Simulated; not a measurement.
Tl₃VSe₄: opening a crack plane

Tl₃VSe₄, I-43m, a = 7.715 Å. The structure is a Materials Project entry; whether it is the stable form wasn't checked. The program: PBE+D3(BJ), PAW, 420 eV, Γ-centred 4×4×3 mesh on 16 atoms, Gaussian smearing 0.05 eV; no spin polarisation. One cut on (011) per cell of 16 atoms is opened rigidly by x, between planes of Se+Tl+V and Se that stand 1.87 Å apart; y is the energy per area (42.084 Å², 1 eV/Å² = 16.02 J/m²).

| x (Å) | y (J/m²) |
| --- | --- |
| 0.00 | 0.000 |
| 0.50 | 0.320 |
| 1.00 | 0.801 |
| 2.00 | ? |
| 3.00 | 1.733 |
| 6.00 | 1.873 |

Task: Fit the universal binding curve y = W[1 − (1 + x/l) e^(−x/l)] to the other rows, give the peak stress, and predict the missing value.

Result: Least squares gives W = 1.87 J/m² and l = 0.685 Å. The stress dy/dx peaks at x = l with W/(e l) = 10.0 GPa, for rigid faces. The last row already stands above W and still climbs, so W understates the work of separation; the faces are unlike and the gap shrinks from 1.5 to 0.0 eV, as in the field across a polar cut, whose slow tail the form lacks. At x = 2.00: x/l = 2.920, y = 1.475 J/m². The run gave 1.468 J/m², so the fit is 0.007 J/m² too high, within the rms miss on the fitted rows (0.008 J/m²). Note that the gap is closed there and open in the run one row up.

Spin–orbit coupling is left out, which can shift energies with elements as heavy as these.

Cost: 6 runs of about 18 core-minutes in all, on Arm Neoverse V2 (shared hosts).